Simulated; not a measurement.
A 16-atom cell of ZnSnN2 (Pna2_1) from a materials database, relaxed with r2SCAN in a PAW code. It is orthorhombic, Pna2_1 (No. 33); a = 5.847 Å, b = 6.733 Å, c = 5.473 Å in the conventional setting, 13.47 Å³ an atom. Zn is surrounded by 4 N at 2.05–2.07 Å; Sn is surrounded by 4 N at 2.06–2.08 Å; N is surrounded by 2 Zn at 2.05–2.07 Å and 2 Sn at 2.07–2.08 Å; N is surrounded by 2 Zn at 2.05 Å and 2 Sn at 2.06–2.07 Å.

The axes x, y and z are those of this cell:
```xyz
16
Lattice="5.8473 0.0000 0.0000 0.0000 6.7333 0.0000 0.0000 0.0000 5.4732" Properties=species:S:1:pos:R:3 pbc="T T T"
Zn    3.4071    5.8916    5.4668
Zn    2.4402    0.8416    2.7302
Zn    5.3638    2.5250    2.7302
Zn    0.4834    4.2083    5.4668
Sn    3.4391    2.5256    5.4688
Sn    2.4082    4.2077    2.7322
Sn    5.3318    5.8922    2.7322
Sn    0.5155    0.8410    5.4688
N     3.4056    2.5208    2.0705
N     2.4417    4.2125    4.8071
N     5.3653    5.8874    4.8071
N     0.4820    0.8458    2.0705
N     3.3907    5.8964    2.0452
N     2.4566    0.8369    4.7818
N     5.3803    2.5298    4.7818
N     0.4670    4.2035    2.0452
```

Unstrained: With r2SCAN the gap is 0.531 eV and direct, at Γ. The HSE06 gap is direct at Γ: 1.356 eV. Meshes: r2SCAN 4×4×6, HSE06 4×2×4. Strains are changes of length per length. After each strain the atoms were relaxed again with r2SCAN in this cell and within any symmetry left, so distortions that break it or need a larger cell weren't tested; points keep the names that they have in the unstrained zone. Calculated for a static, non-magnetic cell.

Q: Estimate what uniaxial +1.0 % along z, other directions held does to the gap.

A: r2SCAN: the gap goes from 0.531 to 0.479 eV (-0.052 eV); with r2SCAN the top three valence levels at Γ, grouped 1+1+1 from the top over 73 meV, become 1+1+1 over 109 meV. HSE06: the gap goes from 1.356 to 1.297 eV (-0.060 eV). The r2SCAN energy rises by 1.1 meV an atom.

Q: Apply uniaxial -3.0 % along z, other directions held. How far does the gap move, against the unstrained cell?

A: r2SCAN: the gap goes from 0.531 to 0.661 eV (+0.131 eV); least and direct gap lie within 0.04 eV, so its kind isn't settled; with r2SCAN the top three valence levels at Γ, grouped 1+1+1 from the top over 73 meV, become 1+1+1 over 66 meV. HSE06: the gap goes from 1.356 to 1.488 eV (+0.131 eV). The r2SCAN energy rises by 10.7 meV an atom.

Q: Estimate what uniaxial -1.0 % along z, other directions held does to the gap.

A: r2SCAN: the gap goes from 0.531 to 0.583 eV (+0.052 eV); with r2SCAN the top three valence levels at Γ, grouped 1+1+1 from the top over 73 meV, become 1+2 over 39 meV. HSE06: the gap goes from 1.356 to 1.416 eV (+0.060 eV). The r2SCAN energy rises by 1.2 meV an atom.

Q: Apply uniaxial -2.0 % along z, other directions held. How far does the gap move, against the unstrained cell?

A: r2SCAN: the gap goes from 0.531 to 0.632 eV (+0.101 eV); with r2SCAN the top three valence levels at Γ, grouped 1+1+1 from the top over 73 meV, become 1+1+1 over 44 meV. HSE06: the gap goes from 1.356 to 1.459 eV (+0.103 eV). The r2SCAN energy rises by 4.7 meV an atom.

Q: Estimate what uniaxial +2.0 % along z, other directions held does to the gap.

A: r2SCAN: the gap goes from 0.531 to 0.426 eV (-0.105 eV); with r2SCAN the top three valence levels at Γ, grouped 1+1+1 from the top over 73 meV, become 1+1+1 over 147 meV. HSE06: the gap goes from 1.356 to 1.235 eV (-0.122 eV). The r2SCAN energy rises by 4.5 meV an atom.

Q: Estimate what uniaxial +3.0 % along z, other directions held does to the gap.

A: r2SCAN: the gap goes from 0.531 to 0.370 eV (-0.161 eV); with r2SCAN the top three valence levels at Γ, grouped 1+1+1 from the top over 73 meV, become 1+1+1 over 186 meV. HSE06: the gap goes from 1.356 to 1.171 eV (-0.186 eV). The r2SCAN energy rises by 10.2 meV an atom.

Spin-orbit coupling is left out.

The meshes of the hybrids are coarse, so their gaps aren't converged to the digits shown.

The splittings at Γ are without spin-orbit coupling, which regroups them where it is of like size.

Wall-clock times with 16 atoms in the input: r2SCAN single point (7 runs), 8.3 to 15 s each; HSE06 single point (7 runs), 1.7 to 2.1 min each. They ran on one NVIDIA H100 GPU, with 2 threads of AMD EPYC 7R13 (Zen 3). This isn't a like-for-like benchmark. The hosts were shared, so the times are rough. The program was a development build.
